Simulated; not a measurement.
**LDA, PBE, PBEsol and r²SCAN on HgPd**

```xyz
2
Lattice="3.0614 0.0000 0.0000 0.0000 3.0614 0.0000 0.0000 0.0000 3.7748" Properties=species:S:1:pos:R:3 pbc="T T T"
Hg    0.0000    0.0000    0.0000
Pd    1.5307    1.5307    1.8874
```

Atom numbers follow the list: Hg1, Pd2.

The cell is the one relaxed in the Materials Project (mp-2685), not relaxed further here; entries there can be hypothetical.

Spin polarisation is left out, and whether a magnetic state lies lower isn't shown here.

Spin–orbit coupling is left out, though it moves levels of the heavy atoms by tenths of an eV or more.

One fixed cell is solved with several functionals by PAW with the default files, scalar-relativistically. A positive pressure means that the functional wants a larger cell.

The PAW files were made with PBE; their cores are remade for each functional.

Sampling and basis: a Γ-centred 12×12×10 k mesh, Fermi–Dirac smearing of 0.08 eV, cutoff 500 eV, no spin polarisation; the PAW files were made with PBE, and the program remakes their frozen cores for this functional.

Cutoffs: r²SCAN 500 eV, LDA 420 eV, PBEsol 420 eV, PBE 420 eV.

Q: Order the settings by the pressure that they give at this fixed cell, lowest first.
A. r²SCAN
B. PBEsol
C. PBE
D. LDA

A: D (-9.85 GPa), B (-5.53 GPa), A (-1.44 GPa), C (2.09 GPa).

```
setting  P (GPa)  lowest level at Γ above −25 eV, from the valence-band top or, without a gap, the Fermi level (eV)
 r²SCAN    -1.44                                                                                              -9.65
    LDA    -9.85                                                                                              -9.42
 PBEsol    -5.53                                                                                              -9.41
    PBE     2.09                                                                                              -9.38
```

Timing: 4 timed runs behind this (inputs of 2 atoms) took 9.7 to 27 s of wall time each, on one thread of Intel Xeon 6975P-C (Granite Rapids), where recorded. Launch command: `dft run input.yaml --threads 1 --pin off --max-ram 2048MiB --backend cpu --events-out ev --progress --plain --runs-dir out`. Some hosts were shared with other jobs. The program was a development build.
